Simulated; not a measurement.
# TiBe₂: which magnetic state is lowest?

Computed with an electronic-structure code, DFT r2SCAN, scalar-relativistic, plane waves, PAW.

```yaml
crystal:
  lattice:
    - [0.00000, 3.21886, 3.21886]
    - [3.21886, 0.00000, 3.21886]
    - [3.21886, 3.21886, 0.00000]
  atoms:
    - { symbol: Ti, position: [0.25000, 0.25000, 0.25000] }
    - { symbol: Ti, position: [0.00000, 0.00000, 0.00000] }
    - { symbol: Be, position: [0.62500, 0.12500, 0.62500] }
    - { symbol: Be, position: [0.62500, 0.62500, 0.12500] }
    - { symbol: Be, position: [0.12500, 0.62500, 0.62500] }
    - { symbol: Be, position: [0.62500, 0.62500, 0.62500] }
```

```
plane-wave cutoff                               : 500 eV
Γ-centred k-mesh                                : 10×10×10
occupation rule                                 : Gaussian smearing, 0.1 eV
list of starting moments (μB, in atom order)    : 1 1 0 0 0 0
check for lower electronic states after the SCF : off
```

All runs keep this geometry, which isn't relaxed for the lowest state (largest force there 0.000 eV/Å, pressure -0.3 GPa) and needn't be a stable compound; relaxing each order can shift differences of a few meV. r2SCAN tends to overstate moments in metals, so a weak moment here may be absent in the real material. Site moments are spin moments in atom-centred spheres that scale with the neighbour distance. The states are those that the runs reached from these starts; a lower one can exist. No antiferromagnetic start is among these.

Task: Order the starts by the energy of the state that they reach, lowest first.
A. ferromagnetic
B. no spin

Result: A (0.00 meV/atom), B (71.0 meV/atom).

```tsv
start	ends	energy above lowest (meV/atom)	site moments (μB)	gap on mesh (eV)	P (GPa)
no spin	non-magnetic	71.0	none over 0.05	metal	-1.4
ferromagnetic	ferromagnetic	0.00	Ti +0.88 (×2)	metal	-0.3
```

Cost: 2 runs of about 0.38 core-minutes in all, on Intel Xeon 6975P-C (Granite Rapids) (shared hosts).